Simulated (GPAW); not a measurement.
# ZnS (F-43m) in GPAW: a series of runs

One crystal, ZnS, is run at these levels: PBE, RPBE+D3(BJ); tasks: dielectric tensor, equation of state.

All numbers are computed with GPAW 26.7.0; they aren't measurements. Logs are shortened: lines on timing, memory, paths and dates and some standing lists are left out, and cuts for length are marked. The log counts tension as positive stress, the text compression.

**What was measured.**

A printed reference work, monograph reports, for a bulk crystal of ZnS: high-frequency dielectric constant 5.14.

The results are compared with them further down.

## (1) The crystal as given

It takes space group F-43m (No. 216, cubic). The conventional cell has a = 5.404 Å, b = 5.404 Å, c = 5.404 Å, α = 90.00°, β = 90.00°, γ = 90.00°. Zn (site symmetry -43m) has 4 S at 2.34 Å as nearest neighbours. S (site symmetry -43m) has 4 Zn at 2.34 Å as nearest neighbours.

## (2) Dielectric tensor, PBE

Input file run.py:

```python
import numpy as np
from ase import Atoms
from ase.dft.bandgap import bandgap
from ase.io import write
from gpaw import GPAW, PW
from gpaw.response.df import DielectricFunction

atoms = Atoms(['Zn', 'S'],
              cell=[[0.0, 2.702, 2.702],
                    [2.702, 0.0, 2.702],
                    [2.702, 2.702, 0.0]],
              scaled_positions=[[0.75, 0.75, 0.75],
                                [0.0, 0.0, 0.0]],
              pbc=True)

calc = GPAW(mode=PW(450),
            xc='PBE',
            kpts={'size': (7, 7, 7), 'gamma': True},
            occupations={'name': 'fermi-dirac', 'width': 0.001},
            nbands=18,
            convergence={'density': 1e-06},
            maxiter=150,
            txt='gpaw.txt')
atoms.calc = calc
energy = atoms.get_potential_energy()
calc.write('gs.gpw')
write('result.traj', atoms)
print(f'Energy: {energy:.6f} eV')
print('Fermi level:', round(calc.get_fermi_level(), 4), 'eV')
print(f'Gap: {bandgap(calc)[0]:.4f} eV, direct: {bandgap(calc, direct=True)[0]:.4f} eV')

for size in [(15, 15, 15), (21, 21, 21)]:
    name = 'x'.join(str(n) for n in size)
    dense = calc.fixed_density(kpts={'size': size, 'gamma': True},
                               nbands=35, convergence={'bands': 29, 'eigenstates': 1e-7},
                               update_fermi_level=True, txt=f'dense-{name}.txt')
    dense.write(f'{name}.gpw', mode='all')
    df = DielectricFunction(f'{name}.gpw', frequencies=np.array([0.0]), hilbert=False, eta=0.001,
                            ecut=80, nbands=29, intraband=False, txt=f'df-{name}.txt')
    for xc in ['RPA', 'LR0.2', 'ALDA_X']:
        for direction in ['x', 'y', 'z', [0, 1, 1], [1, 0, 1], [1, 1, 0]]:
            e0, e = df.get_macroscopic_dielectric_constant(xc=xc, direction=direction)
            print(f'{name} {xc} {direction}: {e0:.4f} without, {e:.4f} with local fields')
```

Potentials or basis: GPAW PAW data sets (gpaw-data 1.2.1), pw.

Command:

```console
$ OMP_NUM_THREADS=1 python run.py
```

gpaw.txt:

```text
__  _  _
 | _ |_)|_||  |
 |__||  | ||/\| - 26.7.0

Input parameters:
  mode=PW(ecut=450.00000000000006),
  convergence={'density': 1e-06},
  kpts=MonkhorstPack(size=(7, 7, 7), gamma=True),
  maxiter=150,
  nbands=18,
  occupations=Occupations(name='fermi-dirac', width=0.001),
  xc=XC(name='PBE')

Diagonalizing LCAO Hamiltonian
Converting LCAO to pw mode

                    Zn

       S

Atoms  # Å, Bohr magnetons
|   | symbol |        x |        y |        z |    initial magnetic moments |
|---|--------|----------|----------|----------|-----------------------------|
| 0 |     Zn | 4.053000 | 4.053000 | 4.053000 | ( 0.0000,  0.0000,  0.0000) |
| 1 |      S | 0.000000 | 0.000000 | 0.000000 | ( 0.0000,  0.0000,  0.0000) |

Unit cell  # Å
| periodic |        x |        y |        z |  lengths |    angles |
|----------|----------|----------|----------|----------|-----------|
|      yes | 0.000000 | 2.702000 | 2.702000 | 3.821205 | 60.000000 |
|      yes | 2.702000 | 0.000000 | 2.702000 | 3.821205 | 60.000000 |
|      yes | 2.702000 | 2.702000 | 0.000000 | 3.821205 | 60.000000 |

Number of symmetries: 24
Symmetry operations  # r_c * U_cc + t_c -> r_c
|    | kind |            matrix            |
|----|------|------------------------------|
|  0 |  E   |  1, 0, 0,  0, 1, 0,  0, 0, 1 |
|  1 |  σ   |  1, 0, 0,  0, 0, 1,  0, 1, 0 |
|  2 |  σ   |  1, 0,-1,  0, 1,-1,  0, 0,-1 |
|  3 |  C3  |  1, 0,-1,  0, 0,-1,  0, 1,-1 |
|  4 |  C3  |  1,-1, 0,  0,-1, 1,  0,-1, 0 |
|  5 |  σ   |  1,-1, 0,  0,-1, 0,  0,-1, 1 |
|  6 |  σ   |  0, 1, 0,  1, 0, 0,  0, 0, 1 |
|  7 |  C3  |  0, 1, 0,  0, 0, 1,  1, 0, 0 |
|  8 |  C2  |  0, 1,-1,  1, 0,-1,  0, 0,-1 |
|  9 |  S4  |  0, 1,-1,  0, 0,-1,  1, 0,-1 |
| 10 |  C3  |  0, 0, 1,  1, 0, 0,  0, 1, 0 |
| 11 |  σ   |  0, 0, 1,  0, 1, 0,  1, 0, 0 |
| 12 |  S4  |  0, 0,-1,  1, 0,-1,  0, 1,-1 |
| 13 |  C3  |  0, 0,-1,  0, 1,-1,  1, 0,-1 |
| 14 |  S4  |  0,-1, 1,  1,-1, 0,  0,-1, 0 |
| 15 |  C2  |  0,-1, 1,  0,-1, 0,  1,-1, 0 |
| 16 |  C3  |  0,-1, 0,  1,-1, 0,  0,-1, 1 |
| 17 |  S4  |  0,-1, 0,  0,-1, 1,  1,-1, 0 |
| 18 |  S4  | -1, 1, 0, -1, 0, 1, -1, 0, 0 |
| 19 |  C3  | -1, 1, 0, -1, 0, 0, -1, 0, 1 |
| 20 |  C3  | -1, 0, 1, -1, 1, 0, -1, 0, 0 |
| 21 |  S4  | -1, 0, 1, -1, 0, 0, -1, 1, 0 |
| 22 |  σ   | -1, 0, 0, -1, 1, 0, -1, 0, 1 |
| 23 |  C2  | -1, 0, 0, -1, 0, 1, -1, 1, 0 |

BZ-sampling:
  Number of BZ points: 343
  Number of IBZ points: 20

  Monkhorst-Pack size: [7, 7, 7]
  Monkhorst-Pack shift: [0, 0, 0]

K-points  # in reciprocal-cell coordinates
|     |                                coordinates |     weight |
|-----|--------------------------------------------|------------|
|   0 | (  0.00000000,   0.00000000,   0.00000000) | 0.00291545 |
|   1 | (  0.14285714,   0.14285714,   0.00000000) | 0.01749271 |
|   2 | (  0.14285714,   0.14285714,   0.14285714) | 0.02332362 |
|   3 | (  0.28571429,   0.14285714,   0.14285714) | 0.03498542 |
|   4 | (  0.28571429,   0.28571429,   0.00000000) | 0.01749271 |
|   5 | (  0.28571429,   0.28571429,   0.14285714) | 0.06997085 |
|   6 | (  0.28571429,   0.28571429,   0.28571429) | 0.02332362 |
|   7 | (  0.42857143,  -0.28571429,  -0.28571429) | 0.03498542 |
|   8 | (  0.42857143,   0.28571429,  -0.42857143) | 0.13994169 |
|   9 | (  0.42857143,   0.28571429,  -0.28571429) | 0.06997085 |
| ... |                                            |            |
|  19 | (  0.42857143,   0.42857143,   0.42857143) | 0.02332362 |

Plane wave coefficients: 881
Cutoff: 450.00000000000006 eV

Spin-components: 1 (collinear spins)
Bands:           18
Projectors:      11
Spin-degeneracy: 2
Datatype:        complex128

Parallelization:
  kpt:    1
  domain: 1
  band:   1

Density:
  Valence electrons: 18.0
  Components: 1
  Grid points: [20 20 20]
  Charge: 0.0  # |e|

Potential:
  Grid points: [20 20 20]

species:
  Zn:
    name:    Zinc
    Z:       30.0
    valence: 12
    core:    18
    charge:  0.0  # [|e|]
    compensation charges:
      type: gauss
      rc: 0.37  # [Å]
      lmax: 2
    cutoffs:
      filter: 2.14  # [Å]
      core: 2.28  # [Å]
    projectors
    | kind |    occ | energy [eV] | rcut [Å] |
    |------|--------|-------------|----------|
    |   4s |  2.000 |      -5.977 |    1.286 |
    |   4p |  0.000 |      -1.117 |    1.270 |
    |   3d | 10.000 |     -10.142 |    1.180 |
    |    s |        |      21.234 |    1.286 |
    |    p |        |      26.095 |    1.270 |
    |    d |        |      17.070 |    1.180 |

    Using partial waves for Zn as LCAO basis

  S:
    name:    Sulfur
    Z:       16.0
    valence: 6
    core:    10
    charge:  0.0  # [|e|]
    compensation charges:
      type: gauss
      rc: 0.24  # [Å]
      lmax: 2
    cutoffs:
      filter: 1.77  # [Å]
      core: 1.66  # [Å]
    projectors
    | kind |    occ | energy [eV] | rcut [Å] |
    |------|--------|-------------|----------|
    |   3s |  2.000 |     -17.254 |    0.974 |
    |   3p |  4.000 |      -7.008 |    0.979 |
    |    s |        |       9.957 |    0.974 |
    |    p |        |      20.203 |    0.979 |
    |    d |        |       0.000 |    0.900 |

    Using partial waves for S as LCAO basis

Reference energy: -59718.946550  # eV

eigensolver:
  PPCG
  Converge bands: occupied
  niter=2

density mixing:
  MSR1-Mixer
  Pratt-step length: 0.05
  Maximum mixing coefficient: 0.75
  Old densities: 10
  SVD Regularization: 0.005
  Good broyden scale: 1.0
  Trust region scale: 1.0
  Backstep threshold: 4.0
  History deletion threshold: 6.0
  Fourier metric: weight=20.0, sigma=0.015

occupation numbers:
  Fermi-Dirac:
    width: 0.0010  # eV

poisson solver:
  ecut: 3600.0000000000005  # eV

xc functional:
  name: PBE with 2 nearest neighbor stencil

convergence criteria:
- Maximum integral of absolute [dens]ity change: 1e-06 electrons / valence electron
- Maximum [total energy] change in last 3 cyles: 0.0005 eV / valence electron
- Maximum integral of absolute [eigenst]ate change: 4e-08 eV^2 / valence electron
maximum number of iterations: 150

SCF iterations
|iter     | |      energy | eigst |  dens |
|---------|-|-------------|-------|-------|
|iter:   1| |   -7.273557 | -0.19 |       |
|iter:   2| |   -7.186539 | -1.86 | -1.18 |
|iter:   3| |   -6.901288 | -1.52 | -1.23 |
|iter:   4| |   -6.901355 | -2.75 | -1.79 |
|iter:   5| |   -6.902714c| -3.86 | -2.23 |
|iter:   6| |   -6.902656c| -4.40 | -3.00 |
|iter:   7| |   -6.902677c| -5.36 | -3.52 |
|iter:   8| |   -6.902683c| -6.12 | -3.87 |
|iter:   9| |   -6.902683c| -8.32c| -4.91 |
|iter:  10| |   -6.902683c| -7.72c| -5.38 |
|iter:  11| |   -6.902683c| -9.14c| -6.29c|

Converged in 11 steps
Energy contributions relative to reference atoms: (reference = -59718.946550)

Energy contributions:
  Kinetic:          11.170305
  Coulomb:          -9.431470
  Zero:              0.017401
  External:          0.000000
  Xc:               -8.658920
  Entropy:          -0.000000
  Spinorbit:         0.000000
  ----------------------------
  Free energy:      -6.902683
  Extrapolated:     -6.902683

dipole moment: (-14.580707, -14.580707, -14.580707)  # |e|*Ang

Fermi level: 4.498
Eigenvalues  # (at kpt = [0.000, 0.000, 0.000])
| band index |      eig [eV] | occ [0-2] |
|------------|---------------|-----------|
|          0 |        -9.384 |     2.000 |
|          1 |        -2.560 |     2.000 |
|          2 |        -2.560 |     2.000 |
|          3 |        -2.560 |     2.000 |
|          4 |        -2.066 |     2.000 |
|          5 |        -2.066 |     2.000 |
[... 10 lines left out ...]
|         16 |        18.295 |     0.000 |
|         17 |        18.295 |     0.000 |

Gap: 2.105 eV
Transition (v -> c):
  (s=0, k=0, n=8, [0.00, 0.00, 0.00]) -> (s=0, k=0, n=9, [0.00, 0.00, 0.00])
No difference between direct/indirect transitions
# Writing to gs.gpw (mode='')
```

It took 3.7 min on 1 thread of Arm Neoverse V2, shared host; peak memory 0.93 GiB.

What came out:

```yaml
Free_energy: -6.9027 eV
Band_gap_on_the_k_mesh: 2.11 eV, direct
Electronic_dielectric_tensor_diagonal: 5.57
```

Electronic dielectric tensor:
```
5.57 0.00 0.00
0.00 5.57 0.00
0.00 0.00 5.57
```

Caveat: the long-wavelength limit can be off by several per cent where d states take part; an odd mesh through Γ misses points on the zone boundary, where band edges often lie.

## (3) Equation of state, RPBE+D3(BJ)

Input file run.py:

```python
from ase.calculators.mixing import SumCalculator
from ase.eos import EquationOfState
from ase.io import Trajectory
from ase.spacegroup import crystal
from ase.units import GPa
from dftd3.ase import DFTD3
from gpaw import GPAW, PW

# Zn 4c
# S 4a
atoms = crystal(['Zn', 'S'],
                basis=[[0.25, 0.25, 0.25],
                       [0.0, 0.0, 0.0]],
                spacegroup=216, setting=1,  # F-43m
                cellpar=[5.404, 5.404, 5.404, 90.0, 90.0, 90.0],
                primitive_cell=True)

traj = Trajectory('eos.traj', 'w')
volumes, energies = [], []
for x in [0.94, 0.96, 0.98, 1.0, 1.02, 1.04, 1.06]:
    a = atoms.copy()
    a.set_cell(atoms.cell * x**(1 / 3), scale_atoms=True)
    calc = GPAW(mode=PW(600),
                xc='RPBE',
                kpts={'size': (7, 7, 7), 'gamma': True},
                occupations={'name': 'fermi-dirac', 'width': 0.05},
                nbands=18,
                convergence={'density': 1e-05, 'energy': 1e-05},
                maxiter=150,
                txt=f'eos-{x:.2f}.txt')
    a.calc = SumCalculator([calc, DFTD3(method='rpbe', damping='d3bj')])
    energies.append(a.get_potential_energy())
    volumes.append(a.get_volume())
    p = -a.get_stress()[:3].mean() / GPa
    calc.write(f'eos-{x:.2f}.gpw')
    traj.write(a)
    print(f'{x:.2f} {volumes[-1]:10.4f} A^3 {energies[-1]:14.6f} eV {p:9.3f} GPa', flush=True)

v0, e0, B = EquationOfState(volumes, energies, eos='birchmurnaghan').fit()
print(f'V0 = {v0:.4f} A^3, E0 = {e0:.6f} eV, B0 = {B / GPa:.2f} GPa')
```

Potentials or basis: the program's PAW data sets (release 1.2.1) made for this functional, pw.

Command:

```console
$ OMP_NUM_THREADS=1 python run.py
```

It took 29 s on 1 thread of AMD EPYC 9R45 (Zen 5), shared host; peak memory 0.22 GiB.

The run converged. Its results:

- Equilibrium volume: 18.23 Å³/atom (rough: see the caveat)
- Bulk modulus: 84 GPa (rough)

Energy against volume, from the lowest point:
```csv
volume (Å³/atom),energy (meV/atom)
18.543,0.00
18.938,5.35
19.332,14.37
19.727,26.68
20.121,41.95
20.516,59.85
20.910,80.08
```

Caveat: the minimum lies near or beyond the end of the volumes run.

## (4) Against experiment

Step 2. The gap isn't set beside the deposited one, since this odd mesh misses points on the zone boundary. A measured high-frequency dielectric constant of ZnS is 5.14 (a printed reference work, monograph); the calculated 5.57 misses it by +8.3 %.
